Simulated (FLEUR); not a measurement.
# YSb (Fm-3m) in FLEUR: band structure with PBE+U

Aim: the band structure of YSb with PBE+U.

All numbers are computed with FLEUR MaX-R8.1 (patched build s14); they aren't measurements. Logs are shortened: lines on timing, memory, paths and dates and some standing lists are left out, and cuts for length are marked.

**1. The cell of the first run**

Symmetry: Fm-3m, No. 225, cubic system. The conventional cell has a = 5.932 Å, b = 5.932 Å, c = 5.932 Å, α = 90.00°, β = 90.00°, γ = 90.00°. Sb (site symmetry m-3m) is surrounded by 6 Y at 2.97 Å. Y (site symmetry m-3m) has 6 Sb at 2.97 Å as nearest neighbours.

**2. Band structure, PBE+U, collinear spin, ferromagnetic start (volume scaled by 0.88)**

File inp.xml:

```xml
<?xml version="1.0" encoding="UTF-8" standalone="no"?>
<fleurInput fleurInputVersion="0.39">
   <comment>
      YSb                                                                                                 
   </comment>
   <calculationSetup>
      <cutoffs Kmax="3.8" Gmax="11.8" GmaxXC="11.8" numbands="0"/>
      <scfLoop itmax="100" minDistance="0.0002" maxIterBroyd="50" imix="Anderson" alpha="0.05" precondParam="0.0" spinf="2.0"/>
      <coreElectrons ctail="T" frcor="F" kcrel="0" coretail_lmax="0"/>
      <xcFunctional name="pbe" relativisticCorrections="F"/>
      <magnetism jspins="2"/>
      <soc l_soc="F" theta="0.0" phi="0.0" spav="F"/>
      <expertModes spex="0" secvar="F"/>
      <geometryOptimization l_f="F" forcealpha="1.0" forcemix="BFGS" epsdisp="0.00001" epsforce="0.00001"/>
      <ldaU l_linMix="F" mixParam="0.05" spinf="1.0"/>
   </calculationSetup>
   <cell>
      <bzIntegration valenceElectrons="32.0" mode="gauss" fermiSmearingEnergy="0.00073499">
         <kPointListSelection listName="default-1"/>
         <!-- k-points included here -->
         <xi:include xmlns:xi="http://www.w3.org/2001/XInclude" href="kpts.xml"> </xi:include>
      </bzIntegration>
      <!-- symmetry operations included here -->
      <xi:include xmlns:xi="http://www.w3.org/2001/XInclude" href="sym.xml"> </xi:include>
      <bulkLattice scale="1.0">
         <bravaisMatrix>
            <row-1>    0.0000000000000000     5.6047177209284849     5.6047177209284849</row-1>
[... 31 lines left out ...]
         </electronConfig>
         <energyParameters s="5" p="5" d="4" f="4"/>
         <ldaU l="2" U="3" J="0.0" l_amf="F"/>
         <lo type="SCLO" l="0" n="4" eDeriv="0"/>
         <lo type="SCLO" l="1" n="4" eDeriv="0"/>
         <lo type="SCLO" l="1" n="4" eDeriv="1"/>
         <lo type="SCLO" l="3" n="4" eDeriv="2"/>
      </species>
   </atomSpecies>
   <atomGroups>
      <atomGroup species="Antimony (.500">
         <relPos label="                   1">.0000000000 .0000000000 .0000000000</relPos>
         <force calculate="T" relaxXYZ="TTT"/>
      </atomGroup>
      <atomGroup species="Yttrium (Y)">
         <relPos label="                   2">1.000/2.000 1.000/2.000 1.000/2.000</relPos>
         <force calculate="T" relaxXYZ="TTT"/>
      </atomGroup>
   </atomGroups>
   <output dos="F" band="F" slice="F">
      <checks vchk="F" cdinf="F"/>
      <bandDOS minEnergy="-.5*Htr" maxEnergy="0.5*Htr" sigma="0.015" storeEVData="T"/>
      <vacuumDOS vacdos="F" integ="F" star="F" nstars="0" locx1="0.0" locy1="0.0" locx2="0.0" locy2="0.0" nstm="0" tworkf="0.0"/>
      <unfoldingBand unfoldBand="F" supercellX="1" supercellY="1" supercellZ="1"/>
      <plotting iplot="0" polar="F">
         <plot TwoD="T" vec1="  1.0  0.0  0.0" vec2="  0.0  1.0  0.0" vec3="  0.0  0.0  1.0" zero="  0.0  0.0  0.0" file="plot"/>
      </plotting>
      <chargeDensitySlicing numkpt="0" minEigenval="0.0" maxEigenval="0.0" nnne="0" pallst="F"/>
      <specialOutput eonly="F"/>
      <magneticCircularDichroism mcd="F" energyLo="-10.0" energyUp="0.0"/>
   </output>
  <!-- We include the file relax.xml here to enable relaxations (see documentation) -->
  <xi:include xmlns:xi="http://www.w3.org/2001/XInclude" href="relax.xml"> <xi:fallback/> </xi:include>
</fleurInput>
```

File crystal.txt:

```
YSb
&input cartesian=F /
0.0000000000  2.9658888915  2.9658888915
2.9658888915  0.0000000000  2.9658888915
2.9658888915  2.9658888915  0.0000000000
1.8897261246
1.0 1.0 1.0

2
51 0.0000000000  0.0000000000  0.0000000000 : 0.500
39 0.5000000000  0.5000000000  0.5000000000

&kpt div1=8 div2=8 div3=8 gamma=T /
```

File inp.xml (bands):

```
<?xml version="1.0" encoding="UTF-8" standalone="no"?>
<fleurInput fleurInputVersion="0.39">
   <comment>
      YSb                                                                                                 
   </comment>
   <calculationSetup>
      <cutoffs Kmax="3.8" Gmax="11.8" GmaxXC="11.8" numbands="0"/>
      <scfLoop itmax="100" minDistance="0.0002" maxIterBroyd="50" imix="Anderson" alpha="0.05" precondParam="0.0" spinf="2.0"/>
      <coreElectrons ctail="T" frcor="F" kcrel="0" coretail_lmax="0"/>
      <xcFunctional name="pbe" relativisticCorrections="F"/>
      <magnetism jspins="2"/>
      <soc l_soc="F" theta="0.0" phi="0.0" spav="F"/>
      <expertModes spex="0" secvar="F"/>
      <geometryOptimization l_f="F" forcealpha="1.0" forcemix="BFGS" epsdisp="0.00001" epsforce="0.00001"/>
      <ldaU l_linMix="F" mixParam="0.05" spinf="1.0"/>
   </calculationSetup>
   <cell>
      <bzIntegration valenceElectrons="32.0" mode="gauss" fermiSmearingEnergy="0.00073499">
         <kPointListSelection listName="path-1"/>
         <!-- k-points included here -->
         <xi:include xmlns:xi="http://www.w3.org/2001/XInclude" href="kpts.xml"> </xi:include>
      </bzIntegration>
      <!-- symmetry operations included here -->
      <xi:include xmlns:xi="http://www.w3.org/2001/XInclude" href="sym.xml"> </xi:include>
      <bulkLattice scale="1.0">
         <bravaisMatrix>
[... 32 lines left out ...]
         </electronConfig>
         <energyParameters s="5" p="5" d="4" f="4"/>
         <ldaU l="2" U="3" J="0.0" l_amf="F"/>
         <lo type="SCLO" l="0" n="4" eDeriv="0"/>
         <lo type="SCLO" l="1" n="4" eDeriv="0"/>
         <lo type="SCLO" l="1" n="4" eDeriv="1"/>
         <lo type="SCLO" l="3" n="4" eDeriv="2"/>
      </species>
   </atomSpecies>
   <atomGroups>
      <atomGroup species="Antimony (.500">
         <relPos label="                   1">.0000000000 .0000000000 .0000000000</relPos>
         <force calculate="T" relaxXYZ="TTT"/>
      </atomGroup>
      <atomGroup species="Yttrium (Y)">
         <relPos label="                   2">1.000/2.000 1.000/2.000 1.000/2.000</relPos>
         <force calculate="T" relaxXYZ="TTT"/>
      </atomGroup>
   </atomGroups>
   <output dos="F" band="T" slice="F">
      <checks vchk="F" cdinf="F"/>
      <bandDOS minEnergy="-.5*Htr" maxEnergy="0.5*Htr" sigma="0.015" storeEVData="T"/>
      <vacuumDOS vacdos="F" integ="F" star="F" nstars="0" locx1="0.0" locy1="0.0" locx2="0.0" locy2="0.0" nstm="0" tworkf="0.0"/>
      <unfoldingBand unfoldBand="F" supercellX="1" supercellY="1" supercellZ="1"/>
      <plotting iplot="0" polar="F">
         <plot TwoD="T" vec1="  1.0  0.0  0.0" vec2="  0.0  1.0  0.0" vec3="  0.0  0.0  1.0" zero="  0.0  0.0  0.0" file="plot"/>
      </plotting>
      <chargeDensitySlicing numkpt="0" minEigenval="0.0" maxEigenval="0.0" nnne="0" pallst="F"/>
      <specialOutput eonly="F"/>
      <magneticCircularDichroism mcd="F" energyLo="-10.0" energyUp="0.0"/>
   </output>
  <!-- We include the file relax.xml here to enable relaxations (see documentation) -->
  <xi:include xmlns:xi="http://www.w3.org/2001/XInclude" href="relax.xml"> <xi:fallback/> </xi:include>
</fleurInput>
```

Potentials or basis: all-electron, FLAPW.

Command:

```
> inpgen -f crystal.txt -profile fastHighL
> # inp.xml edited to the form shown
> fleur
> fleur   # second run, on inp.xml (bands)
```

Log:

```text
Welcome to FLEUR        (www.flapw.de)
      MaX-Release 8.1          (www.max-centre.eu)

 ========== k-point set info ==========
 Selected k-point list: default-1
 k-point list type: mesh
 8 x 8 x 8
 Number of k points: 29

 ------------Calculation Setup---------------------------
 Number of OMP-threads    :            1
 Number of basis functions:          418
 Approximate size of matrices (H+S) per k-point:         0.003 GB
 --------------------------------------------------------
 no density matrix found ... skipping LDA+U
 Reset of history
 Iteration:     1   Distance:       4.61138170 me/bohr^3
 Iteration:     2   Distance:       4.81659573 me/bohr^3
 Iteration:     3   Distance:       4.49376783 me/bohr^3
 Iteration:     4   Distance:       2.11932307 me/bohr^3
 Iteration:     5   Distance:       1.76785541 me/bohr^3
 Iteration:     6   Distance:       0.78983334 me/bohr^3
 Iteration:     7   Distance:       0.16718395 me/bohr^3
 Iteration:     8   Distance:       0.11571289 me/bohr^3
 Iteration:     9   Distance:       0.03615787 me/bohr^3
 Iteration:    10   Distance:       0.03547173 me/bohr^3
 Iteration:    11   Distance:       0.01186888 me/bohr^3
 Iteration:    12   Distance:       0.00575553 me/bohr^3
 Iteration:    13   Distance:       0.00270675 me/bohr^3
 Iteration:    14   Distance:       0.00039450 me/bohr^3
 Iteration:    15   Distance:       0.00021269 me/bohr^3
 Iteration:    16   Distance:       0.00006230 me/bohr^3

 ********************************************************************
 Run finished successfully
 Stop message:
   all done
 ********************************************************************
```

output (bands):

```text
Welcome to FLEUR        (www.flapw.de)
      MaX-Release 8.1          (www.max-centre.eu)

 ========== k-point set info ==========
 Selected k-point list: path-1
 k-point list type: path
 Number of k points: 60

 ------------Calculation Setup---------------------------
 Number of OMP-threads    :            1
 Number of basis functions:          419
 Approximate size of matrices (H+S) per k-point:         0.003 GB
 --------------------------------------------------------
 Fermi energy correction for metals:
 Fermi energy in bands.* files may not be consistent with last density.
 Please correct it manually (e.g. in band.gnu file).

 Note: Band structure data (together with different weights) is also stored in the banddos.hdf file.
       A convenient way of extracting and plotting the data from that file is by making use of the

 ********************************************************************
 Run finished successfully
 Stop message:
   Charge density postprocessing done.
 ********************************************************************
```

out.xml (last iteration):

```text
<iteration numberForCurrentRun="   16" overallNumber="   16">
         <energyParameters units="Htr">
            <atomicEP atomType="1" spin="1" branch="5s" branchLowest="-4.93" branchHighest="0.83" value="-0.0385897462"/>
            <atomicEP atomType="1" spin="1" branch="5p" branchLowest="-3.20" branchHighest="1.52" value="0.1854175421"/>
            <atomicEP atomType="1" spin="1" branch="5d" branchLowest="-0.66" branchHighest="2.75" value="0.3881401403"/>
            <atomicEP atomType="1" spin="1" branch="4f" branchLowest="-9.99" branchHighest="1.89" value="0.5380564760"/>
            <loAtomicEP atomType="1" spin="1" branch="4p" branchLowest="-27.01" branchHighest="-3.20" value="-3.2011161776"/>
            <loAtomicEP atomType="1" spin="1" branch="4p" branchLowest="-27.01" branchHighest="-3.20" value="-3.2011161776"/>
            <loAtomicEP atomType="1" spin="1" branch="4d" branchLowest="-18.40" branchHighest="-0.66" value="-0.6966635920"/>
            <loAtomicEP atomType="1" spin="1" branch="4d" branchLowest="-18.40" branchHighest="-0.66" value="-0.6966635920"/>
            <loAtomicEP atomType="1" spin="1" branch="5s" branchLowest="-4.93" branchHighest="0.83" value="-0.0385897462"/>
            <loAtomicEP atomType="1" spin="1" branch="4f" branchLowest="-9.99" branchHighest="1.89" value="0.5380536677"/>
            <atomicEP atomType="2" spin="1" branch="5s" branchLowest="-1.20" branchHighest="2.17" value="0.2501373852"/>
            <atomicEP atomType="2" spin="1" branch="5p" branchLowest="-0.40" branchHighest="2.78" value="0.3597410626"/>
            <atomicEP atomType="2" spin="1" branch="4d" branchLowest="-5.03" branchHighest="0.84" value="0.3573403167"/>
            <atomicEP atomType="2" spin="1" branch="4f" branchLowest="-9.99" branchHighest="2.08" value="0.6003164762"/>
            <loAtomicEP atomType="2" spin="1" branch="4s" branchLowest="-13.03" branchHighest="-1.20" value="-1.2477091269"/>
            <loAtomicEP atomType="2" spin="1" branch="4p" branchLowest="-10.01" branchHighest="-0.40" value="-0.5149840375"/>
            <loAtomicEP atomType="2" spin="1" branch="4p" branchLowest="-10.01" branchHighest="-0.40" value="-0.5149840375"/>
[... 4 lines left out ...]
            <atomicEP atomType="1" spin="2" branch="4f" branchLowest="-9.99" branchHighest="1.89" value="0.5380572809"/>
            <loAtomicEP atomType="1" spin="2" branch="4p" branchLowest="-27.01" branchHighest="-3.20" value="-3.2011161611"/>
            <loAtomicEP atomType="1" spin="2" branch="4p" branchLowest="-27.01" branchHighest="-3.20" value="-3.2011161611"/>
            <loAtomicEP atomType="1" spin="2" branch="4d" branchLowest="-18.40" branchHighest="-0.66" value="-0.6966635265"/>
            <loAtomicEP atomType="1" spin="2" branch="4d" branchLowest="-18.40" branchHighest="-0.66" value="-0.6966635265"/>
            <loAtomicEP atomType="1" spin="2" branch="5s" branchLowest="-4.93" branchHighest="0.83" value="-0.0385890900"/>
            <loAtomicEP atomType="1" spin="2" branch="4f" branchLowest="-9.99" branchHighest="1.89" value="0.5380544726"/>
            <atomicEP atomType="2" spin="2" branch="5s" branchLowest="-1.20" branchHighest="2.17" value="0.2501378944"/>
            <atomicEP atomType="2" spin="2" branch="5p" branchLowest="-0.40" branchHighest="2.78" value="0.3597416058"/>
            <atomicEP atomType="2" spin="2" branch="4d" branchLowest="-5.03" branchHighest="0.84" value="0.3573406785"/>
            <atomicEP atomType="2" spin="2" branch="4f" branchLowest="-9.99" branchHighest="2.08" value="0.6003170465"/>
[... 118 lines left out ...]
            <densityEffectivePotentialIntegral value="-16252.3235471023"/>
            <chargeDenXCDenIntegral value="-280.5854159292"/>
            <FockExchangeEnergyValence value="0.0000000000"/>
            <FockExchangeEnergyCore value="0.0000000000"/>
            <atomTypeDependentContributions atomType="1">
               <electronNucleiInteractionDifferentMTs value="7857.2449105410"/>
               <MadelungTerm value="-27.6913075183"/>
            </atomTypeDependentContributions>
            <atomTypeDependentContributions atomType="2">
               <electronNucleiInteractionDifferentMTs value="4074.8417898794"/>
               <MadelungTerm value="-19.7459849440"/>
            </atomTypeDependentContributions>
            <dftUCorrection value="-0.0042296418"/>
            <tkbTimesEntropy value="0.0000000000"/>
            <freeEnergy value="-9869.3364076583"/>
            <extrapolationTo0K value="-9869.3364076583"/>
         </totalEnergy>
         <ldaUDensityMatrix>
            <densityMatrixFor spin="1" atomType="2" uIndex="1" l="2" U="3.00000000" J="0.00000000">
               (+0.08538,+0.00000) (+0.00000,+0.00000) (+0.00000,+0.00000) (+0.00000,+0.00000) (+0.04305,+0.00000)
               (+0.00000,+0.00000) (+0.04233,+0.00000) (+0.00000,+0.00000) (+0.00000,+0.00000) (+0.00000,+0.00000)
               (+0.00000,+0.00000) (+0.00000,+0.00000) (+0.12843,+0.00000) (+0.00000,+0.00000) (+0.00000,+0.00000)
               (+0.00000,+0.00000) (+0.00000,+0.00000) (+0.00000,+0.00000) (+0.04233,+0.00000) (+0.00000,+0.00000)
               (+0.04305,+0.00000) (+0.00000,+0.00000) (+0.00000,+0.00000) (+0.00000,+0.00000) (+0.08538,+0.00000)
            </densityMatrixFor>
            <densityMatrixFor spin="2" atomType="2" uIndex="1" l="2" U="3.00000000" J="0.00000000">
               (+0.08538,+0.00000) (+0.00000,+0.00000) (+0.00000,+0.00000) (+0.00000,+0.00000) (+0.04305,+0.00000)
               (+0.00000,+0.00000) (+0.04233,+0.00000) (+0.00000,+0.00000) (+0.00000,+0.00000) (+0.00000,+0.00000)
               (+0.00000,+0.00000) (+0.00000,+0.00000) (+0.12843,+0.00000) (+0.00000,+0.00000) (+0.00000,+0.00000)
               (+0.00000,+0.00000) (+0.00000,+0.00000) (+0.00000,+0.00000) (+0.04233,+0.00000) (+0.00000,+0.00000)
               (+0.04305,+0.00000) (+0.00000,+0.00000) (+0.00000,+0.00000) (+0.00000,+0.00000) (+0.08538,+0.00000)
            </densityMatrixFor>
         </ldaUDensityMatrix>
         <ldaUDensityMatrixConvergence>
            <distance spin="1" distance="0.000001"/>
            <distance spin="2" distance="0.000000"/>
         </ldaUDensityMatrixConvergence>
         <densityConvergence units="me/bohr^3">
            <chargeDensity spin="1" distance="0.0000338750"/>
            <chargeDensity spin="2" distance="0.0000309089"/>
            <overallChargeDensity distance="0.0000180000"/>
            <spinDensity distance="0.0000623037"/>
         </densityConvergence>
      </iteration>
```

It took 51 s on 1 thread of AMD EPYC 7B13 (Zen 3), shared host; peak memory 0.07 GiB.

Results:

- Free energy: -268558.3250 eV
- Band gap along the path: none (metal or under the smearing width)
- Net moment: 0.00 μB per cell
- Valence electrons inside the program's atomic spheres: Sb 18.93; Y 8.93 (radii Sb 2.46, Y 2.66 bohr)

Levels at the corners of the path, in eV from the Fermi level:
Spin up:
```csv
point,band 14,band 15,band 16,band 17,band 18,band 19
Γ,0.84,0.84,0.84,1.36,1.36,1.36
X,-3.26,-0.82,-0.82,-0.58,3.18,3.36
W,-2.73,-2.73,-2.50,2.79,2.79,3.33
K,-3.02,-3.02,-1.45,1.18,3.98,4.24
Γ,0.84,0.84,0.84,1.36,1.36,1.36
L,-4.75,-1.95,-1.95,3.42,3.69,3.69
U,-3.02,-3.02,-1.45,1.18,3.98,4.24
W,-2.73,-2.73,-2.50,2.79,2.79,3.33
L,-4.75,-1.95,-1.95,3.42,3.69,3.69
K,-3.02,-3.02,-1.45,1.18,3.98,4.24
U,-3.02,-3.02,-1.45,1.18,3.98,4.24
X,-3.26,-0.82,-0.82,-0.58,3.18,3.36
```
Spin down:
```csv
point,band 12,band 13,band 14,band 15,band 16,band 17,band 18,band 19,band 20,band 21
Γ,-23.05,-10.49,0.84,0.84,0.84,1.36,1.36,1.36,2.12,2.12
X,-23.10,-9.05,-3.26,-0.82,-0.82,-0.58,3.18,3.36,4.62,4.62
W,-23.09,-8.76,-2.73,-2.73,-2.50,2.79,2.79,3.33,4.62,5.04
K,-23.07,-8.80,-3.02,-3.02,-1.45,1.18,3.98,4.24,4.53,4.69
Γ,-23.05,-10.49,0.84,0.84,0.84,1.36,1.36,1.36,2.12,2.12
L,-23.03,-8.60,-4.75,-1.95,-1.95,3.42,3.69,3.69,3.91,6.38
U,-23.07,-8.80,-3.02,-3.02,-1.45,1.18,3.98,4.24,4.53,4.69
W,-23.09,-8.76,-2.73,-2.73,-2.50,2.79,2.79,3.33,4.62,5.04
L,-23.03,-8.60,-4.75,-1.95,-1.95,3.42,3.69,3.69,3.91,6.38
K,-23.07,-8.80,-3.02,-3.02,-1.45,1.18,3.98,4.24,4.53,4.69
U,-23.07,-8.80,-3.02,-3.02,-1.45,1.18,3.98,4.24,4.53,4.69
X,-23.10,-9.05,-3.26,-0.82,-0.82,-0.58,3.18,3.36,4.62,4.62
```

Eigenvalues of the final occupation matrices:
```csv
site,spin,trace,eigenvalues
atom type 2,1,0.38,0.04 0.04 0.04 0.13 0.13
atom type 2,2,0.38,0.04 0.04 0.04 0.13 0.13
```

Core levels (eV from the Fermi level):
```csv
atom,levels
1 Sb,"1s1/2 -30280.1, 2s1/2 -4601.8, 2p1/2 -4304.7, 2p3/2 -4052.9, 3s1/2 -897.8, 3p1/2 -776.4, 3p3/2 -730.0, 4s1/2 -143.2, 3d3/2 -515.7, 3d5/2 -506.0"
2 Y,"1s1/2 -16855.3, 2s1/2 -2305.1, 2p1/2 -2103.7, 2p3/2 -2027.0, 3s1/2 -363.8, 3p1/2 -289.7, 3p3/2 -277.7, 3d3/2 -147.4, 3d5/2 -145.3"
```

Caveat: with Gaussian smearing the program prints no entropy term, so the energy of a metal isn't a free energy; spin-orbit coupling is left out, which moves the levels of the heavy elements; the U is typed as a test and isn't derived for this compound. The state reached can hang on the start; a lower one may exist.
